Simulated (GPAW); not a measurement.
Set up this calculation in GPAW 26.7.0, as an ASE script.

```
Task                : equation of state
Functional          : r2SCAN
Potentials or basis : GPAW PAW data sets (gpaw-data 1.2.1)
Cutoff              : 600 eV
Basis               : pw
k mesh              : 13 × 13 × 13
Occupations         : fermi-dirac, width 0.05 eV
Spin                : no spin polarisation
Maxiter             : 150
Eos scales          : [0.94, 0.96, 0.98, 1.0, 1.02, 1.04, 1.06]
```

The system is Cu.

```
Cu
1.0
     0.00000    1.80750    1.80750
     1.80750    0.00000    1.80750
     1.80750    1.80750    0.00000
Cu
1
Cartesian
  0.0000 0.0000 0.0000
```

These files were run (other wordings do the same):

run.py

```python
from ase import Atoms
from ase.eos import EquationOfState
from ase.io import Trajectory
from ase.units import GPa
from gpaw import GPAW, PW

atoms = Atoms(['Cu'],
              cell=[[0.0, 1.8075, 1.8075],
                    [1.8075, 0.0, 1.8075],
                    [1.8075, 1.8075, 0.0]],
              scaled_positions=[[0.0, 0.0, 0.0]],
              pbc=True)

traj = Trajectory('eos.traj', 'w')
volumes, energies = [], []
for x in [0.94, 0.96, 0.98, 1.0, 1.02, 1.04, 1.06]:
    a = atoms.copy()
    a.set_cell(atoms.cell * x**(1 / 3), scale_atoms=True)
    calc = GPAW(mode=PW(600),
                xc='MGGA_X_R2SCAN+MGGA_C_R2SCAN',
                kpts={'size': (13, 13, 13), 'gamma': True},
                occupations={'name': 'fermi-dirac', 'width': 0.05},
                nbands=14,
                convergence={'density': 1e-05, 'energy': 1e-05},
                maxiter=150,
                txt=f'eos-{x:.2f}.txt')
    a.calc = calc
    energies.append(a.get_potential_energy(force_consistent=True))
    volumes.append(a.get_volume())
    p = -a.get_stress()[:3].mean() / GPa
    calc.write(f'eos-{x:.2f}.gpw')
    traj.write(a)
    print(f'{x:.2f} {volumes[-1]:10.4f} A^3 {energies[-1]:14.6f} eV {p:9.3f} GPa', flush=True)

v0, e0, B = EquationOfState(volumes, energies, eos='birchmurnaghan').fit()
print(f'V0 = {v0:.4f} A^3, E0 = {e0:.6f} eV, B0 = {B / GPa:.2f} GPa')
```

Potentials or basis: GPAW PAW data sets (gpaw-data 1.2.1), pw.

Command:

```sh
$ OMP_NUM_THREADS=1 python run.py
```

It gave:

```
Equilibrium volume : 11.58 Å³/atom (rough: see the caveat)
Bulk modulus       : 162 GPa (rough)
```

Caveat: with this Cu data set, volumes or pressures lay over 1.5 % or 2 GPa off other programs in two to four cells of ten; the PAW data sets were made with another functional, which shifts forces and pressure a little.

Run time: 3.3 min on 1 thread of Arm Neoverse V2 (shared host), peak memory 0.58 GiB.
